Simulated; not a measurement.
MgS3:

```xyz
4
Lattice="4.2306 0.0000 0.0000 0.0000 4.8304 0.0000 0.0000 0.0000 3.6644" Properties=species:S:1:pos:R:3 pbc="T T T"
S     2.1153    2.4152    2.3992
S     0.0000    0.0000    1.2652
S     2.1153    0.0000    2.0406
Mg    0.0000    2.4152    0.4025
```

The cell comes from a database or a generator and needn't be the stable form of this composition.

A run of the program on this cell left the log below. Logs are shortened: lines on timing, memory, paths and dates and some standing lists are left out, and cuts for length are marked.

```text
Warning: RAYON_NUM_THREADS=2 ignored (pool sized by the plan → 2); use --threads N
scf.n_extra_bands = 10 over 14 filled bands (N_el = 28.0): the run solves 24 bands
Engine: dft, aarch64-unknown-linux-gnu
Pseudopotentials: kind: paw
Pseudopotential: S, paw, valence charge 6, recommended cutoff 500 eV (meta_gga), S.paw
Pseudopotential: Mg, paw, valence charge 10, recommended cutoff 500 eV (meta_gga), Mg.paw
Functional definition: r2SCAN
  parameter k0 = 0.174
  parameter k1 = 0.065
  parameter a1 = 4.9479
  exchange = r2scan_x(k0 = k0, k1 = k1, a1 = a1)
  correlation = r2scan_c
Crystal: 4 atoms, lattice volume = 74.886 Å³
Basis set: ecut = 500 eV, 1911 PW (Γ), exchange–correlation on 128×144×108 points (64 copies of the dense FFT grid, shifted against one another)
Bands: 24, of which v1, the nominal top of the filled ones, is band 14 counted from 1 (13 counted from 0)
Symmetry: 4 space group operations
Space group: Pmm2 (ITA 25), of the structure as read, at distance tolerance 4.2e-5 Å
k-points: 64 of 252 (time reversal used)
Non-local potential: S, projectors of the file, l = 0: 2, l = 1: 2, l = 2: 2
Non-local potential: Mg, projectors of the file, l = 0: 3, l = 1: 2, l = 2: 1
PAW form: soft (Blöchl's): semilocal exchange-correlation on the pseudo side does not see the compensation charge
PAW frozen core: S, regenerated for the run's functional (the file was generated under x = pbe(κ = 0.804, μ = 0.2195149727645171), c = pbe(β = 0.06672455060314922))
PAW frozen core: Mg, regenerated for the run's functional (the file was generated under x = pbe(κ = 0.804, μ = 0.2195149727645171), c = pbe(β = 0.06672455060314922))
PAW one-centre angular grid: S, 302 points (default); XC on 160 Gauss nodes
PAW one-centre angular grid: Mg, 302 points (default); XC on 224 Gauss nodes
Initial density: superposition of atomic densities (neutral atoms: chi_scale 0, normalization atom), corrected by the library's trained network
Initial wavefunctions: pseudopotential atomic-orbital guess
Functional: x = r2scan, c = r2scan; τ floored in thin density (d = 2e-4 eV/Å³)
SCF iter   1: F=—  HF=-4645.905804 eV  |F-HF|=—  |Δ(HF+E_count)|=         —  Δρ=7.68e-3  dr2=2.53e-2  dr2_τ=1.66e-2  ethr=1.77e-3  ⟨swp⟩=5.7  Hψ=8222  notcnv=0  defer=86
preconditioner: auto → Resta (q_TF=auto, 2.316 Å⁻¹)  ε∞=3.1  [insulator: Δε(μ)=1.572 eV  Ē_g=13.356 eV  σ=0.050 eV  W_gap=1.00  n_scr=18 (ndim 8)  ℏωp=19.2 eV  f_vac=0.000  D(μ)=0.00/eV (n_scr^D=0)  ε∞_Penn≈3.1]
SCF iter   2: F=—  HF=-4645.950738 eV  |F-HF|=—  |Δ(HF+E_count)|=   4.49e-2  Δρ=3.95e-3  dr2=7.40e-3  dr2_τ=2.01e-4  ethr=9.04e-5  ⟨swp⟩=2.0  Hψ=3310  notcnv=0  defer=201
SCF iter   3: F=—  HF=-4645.950466 eV  |F-HF|=—  |Δ(HF+E_count)|=   2.73e-4  Δρ=8.81e-4  dr2=5.19e-4  dr2_τ=1.78e-5  ethr=2.64e-5  ⟨swp⟩=1.0  Hψ=1336  notcnv=0  defer=201
SCF iter   4: F=—  HF=-4645.950460 eV  |F-HF|=—  |Δ(HF+E_count)|=   5.60e-6  Δρ=1.32e-4  dr2=1.26e-5  dr2_τ=4.63e-7  ethr=1.85e-6  ⟨swp⟩=2.0  Hψ=2231  notcnv=0  defer=201
SCF iter   5: F=—  HF=-4645.950466 eV  |F-HF|=—  |Δ(HF+E_count)|=   6.26e-6  Δρ=2.38e-5  dr2=4.45e-7  dr2_τ=5.96e-8  ethr=4.49e-8  ⟨swp⟩=2.6  Hψ=2141  notcnv=0  defer=201
SCF iter   6: F=-4645.950466 eV  HF=-4645.950466 eV  |F-HF|=6.04e-9  |Δ(HF+E_count)|=   7.77e-8  Δρ=6.24e-6  dr2=3.64e-8  dr2_τ=4.58e-9  ethr=3.57e-10  ⟨swp⟩=10.1  Hψ=7644  notcnv=0
SCF 1 converged in 6 iterations: F = -4645.950466 eV  dr2 = 3.64e-8
  greatest PAW one-centre occupation: 1.000 electrons in one spin orbital (limit 2), on the Mg atom at site 3 (counted from 0), in its partial waves of l = 0
NSCF: frozen V_eff on 172 k-points
SCF converged after 6 iterations
Free energy (F): -4645.950466 eV
Harris-Foulkes:  -4645.950466 eV  (|F-HF|=6.04e-9)
Internal energy: -4645.950466 eV  (E = F + TS)
E sigma→0 (E₀):  -4645.950466 eV
Entropy (-TS):   -0.000000 eV (-0.000 meV/atom)
Fermi energy:    7.511453 eV
--- Per-component energies (eV) ---
  E_band       = -363.471805
  E_kinetic    = 394.435151
  E_local      = -1944.248020  (includes V_loc(G=0)·N_el)
  E_nonlocal   = 181.816678
  E_hartree    = 685.716651
  E_xc         = -302.046678
  E_vxc        = -323.190924  (∫ρ·V_xc dr)
  E_paw        = -2125.164238  (= ΣΔE_a)
  E_vpaw       = -59.933944  (= ΣTr[D̂ρ^β])
  E_aug_tail   = 0.000001  (compensation charges beyond the density's cutoff)
  E_vtau       = 16.214547  (kinetic-family band-sum trace: ∫τ·v_τ [+ j·A + Jᵃ·Aᵃ] dr)
  E_ewald      = -1536.104502
  E_core_change = -0.355508  (= ΣΔE_core)
  E_smearing   = -0.000000  (= −TS)
  E_closure    = 0.000000  (closes the sum)
  Σ components = -4645.950466   (vs F -4645.950466, Δ=0.00e0)
--- Forces (eV/Å), atoms counted from 1 ---
  atom   1  S      0.00000000     0.00000000     0.04441108
  atom   2  S      0.00000000     0.00000000     0.00241105
  atom   3  S      0.00000000     0.00000000    -0.01400482
  atom   4  Mg     0.00000000     0.00000000    -0.03272558
  max |Σ_I F_I| component: 9.17e-5 eV/Å
--- Stress (GPa, compression-positive) ---
       -0.822607       0.000000       0.000000
        0.000000       0.328618       0.000000
        0.000000       0.000000       0.195977
  P = ⅓ Tr σ = -0.0993 GPa (-0.993 kbar)
--- Band table (eV; the first three rows and the last of 64) ---
  k-point 0: bands = ["-72.3298", "-37.4448", "-37.4279", "-37.4072", "-9.9932", "-6.0428", "-3.0351", "-0.5932", "-0.4674", "4.0826", "4.3708", "4.3963", "4.8795", "6.4852", "8.8114", "11.1880", "11.2172", "12.0273", "12.6903", "14.3621", "15.7368", "16.3578", "16.7998", "17.2296"]
  k-point 1: bands = ["-72.3298", "-37.4454", "-37.4279", "-37.4071", "-9.9134", "-6.0262", "-3.0279", "-0.5287", "-0.3842", "3.1378", "4.3505", "4.4081", "5.0663", "6.2067", "9.2854", "10.7254", "11.0669", "12.1909", "13.2807", "14.4601", "14.5282", "15.4819", "17.7997", "17.8225"]
  k-point 2: bands = ["-72.3297", "-37.4466", "-37.4277", "-37.4070", "-9.7194", "-6.0103", "-3.0082", "-0.3754", "-0.1809", "2.0824", "4.2150", "4.3735", "4.4859", "5.9218", "9.8518", "10.1415", "10.7949", "12.6304", "13.4314", "14.0826", "14.2462", "15.5007", "16.8740", "18.3845"]
  k-point 63: bands = ["-72.3297", "-37.4475", "-37.4281", "-37.4071", "-7.5626", "-7.0956", "-6.4560", "1.4790", "1.6820", "1.7250", "2.4033", "4.0688", "5.8931", "6.2246", "8.8106", "8.9628", "10.7977", "14.2011", "14.7921", "14.8678", "15.0732", "15.9001", "17.6371", "17.6443"]
```

**Question.** Write the input and the command behind it.

**Answer.** Band structure with r2SCAN, no spin polarisation. The files as run (others can give the same):

input.yaml
```yaml
crystal:
  lattice:
    - [4.23063406, 0.0, 0.0]
    - [0.0, 4.83044563, 0.0]
    - [0.0, 0.0, 3.66443496]
  atoms:
    - { symbol: S, position: [0.5, 0.5, 0.65472022] }
    - { symbol: S, position: [0.0, 0.0, 0.34525177] }
    - { symbol: S, position: [0.5, 0.0, 0.55686382] }
    - { symbol: Mg, position: [0.0, 0.5, 0.10983519] }
hamiltonian:
  xc: r2scan
  pseudopotentials: { kind: paw }
kpoints:
  mp_grid: { grid: [6, 6, 7] }
  band_path:
    path:
      - [[0.0, 0.0, 0.0], [0.0, 0.0, 0.5], [0.5, 0.0, 0.5], [0.5, 0.0, 0.0], [0.0, 0.0, 0.0], [0.0, 0.5, 0.0], [0.0, 0.5, 0.5], [0.5, 0.5, 0.5], [0.5, 0.5, 0.0], [0.0, 0.5, 0.0]]
      - [[0.5, 0.0, 0.0], [0.5, 0.5, 0.0]]
      - [[0.0, 0.5, 0.5], [0.0, 0.0, 0.5]]
      - [[0.5, 0.0, 0.5], [0.5, 0.5, 0.5]]
    npoints: 14
scf:
  occupations: { method: fermi_dirac, width: 0.05 }
  n_extra_bands: 10
output:
  forces: true
  stress: true
  eigenvalues: true
  fatbands: false
```

Potentials or basis: built-in PAW.
Command:
```sh
$ dft run input.yaml --threads 2 --pin off --max-ram 5632MiB --backend cpu --events-out ev --progress --plain --runs-dir out
```

Caveat: the PAW data sets come from PBE, with cores solved anew for the run's functional, which leaves a small shift of forces and pressure.

Time and hardware: the r2SCAN band structure behind this (4 atoms in its input) needed 26 s on 2 threads of Arm Neoverse V1, with a peak memory of 0.53 GiB. The host was shared, and the program was a development build.
